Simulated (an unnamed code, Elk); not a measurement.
# Hg: computed DOS

```xyz
1
Lattice="2.2340 -2.0459 0.0000 2.2340 2.0459 0.0000 -0.3487 0.0000 3.0398" Properties=species:S:1:pos:R:3 pbc="T T T"
Hg    2.0596    0.0000    1.5199
```

The cell is the one relaxed in the Materials Project (mp-1184569), not relaxed further here; entries there can be hypothetical.

No spin–orbit coupling, which matters for the heavy atoms here.

Level of theory: Elk 11.2.3 with local patches, DFT, PBE, all-electron APW+lo, Dirac cores, scalar-relativistic bands.

The runs use a Γ-centred 10×10×9 k mesh, Fermi–Dirac smearing of 0.0272 eV, R·Kmax = 8 on the mean sphere radius, lmax = 10, no spin polarisation; the unnamed code's LAPW agrees with Elk's plain run of this crystal in finding no gap (where the two part, Elk's levels and gaps are left out).

States per eV and cell, averaged over 0.4 eV, from -8.2 to 5.9 eV, with energies (bin centres) from the Fermi level; empty bins are left out. The partial columns, the largest 4 alone, are parts inside the muffin-tin spheres by angular momentum, or the part between the spheres (interstitial), summed over atoms of an element.

```csv
E (eV),total,Hg d,interstitial,Hg s,Hg p
-8.1,0.14,0.09,0.03,0.02,0.00
-7.7,2.39,1.95,0.29,0.14,0.01
-7.4,5.19,4.38,0.59,0.19,0.03
-7.0,4.90,4.19,0.52,0.15,0.04
-6.6,5.73,5.20,0.40,0.09,0.03
-6.2,5.26,4.95,0.25,0.05,0.02
-5.8,2.47,2.25,0.13,0.07,0.02
-5.4,0.80,0.61,0.09,0.08,0.02
-5.0,0.27,0.08,0.08,0.09,0.01
-4.7,0.26,0.06,0.09,0.10,0.02
-4.3,0.28,0.06,0.10,0.11,0.02
-3.9,0.31,0.06,0.11,0.12,0.02
-3.5,0.37,0.07,0.13,0.15,0.03
-3.1,0.41,0.08,0.13,0.17,0.03
-2.7,0.41,0.07,0.13,0.18,0.03
-2.3,0.36,0.05,0.12,0.16,0.03
-2.0,0.31,0.04,0.10,0.14,0.03
-1.6,0.27,0.03,0.09,0.12,0.03
-1.2,0.25,0.02,0.09,0.11,0.03
-0.8,0.27,0.02,0.10,0.10,0.04
-0.4,0.28,0.02,0.12,0.09,0.05
0.0,0.28,0.02,0.13,0.07,0.06
0.4,0.29,0.02,0.14,0.06,0.07
0.7,0.32,0.02,0.16,0.05,0.09
1.1,0.40,0.02,0.21,0.04,0.12
1.5,0.49,0.03,0.26,0.04,0.16
1.9,0.49,0.03,0.25,0.04,0.16
2.3,0.46,0.03,0.24,0.03,0.15
2.7,0.46,0.03,0.24,0.03,0.16
3.1,0.49,0.03,0.25,0.03,0.17
3.4,0.51,0.04,0.25,0.04,0.18
3.8,0.47,0.03,0.23,0.04,0.16
4.2,0.43,0.03,0.21,0.05,0.14
4.6,0.44,0.03,0.21,0.05,0.14
5.0,0.48,0.03,0.23,0.05,0.16
5.4,0.49,0.04,0.24,0.05,0.16
5.8,0.46,0.04,0.23,0.05,0.15
```

**Question.** Where is the centre of the filled Hg d states between -15 eV and the top of the filled states?

**Answer.** -6.62 eV from the Fermi level.

Wall time of the runs: unnamed code, 30 s. They ran on one thread (processor not recorded). The unnamed code was a development build.
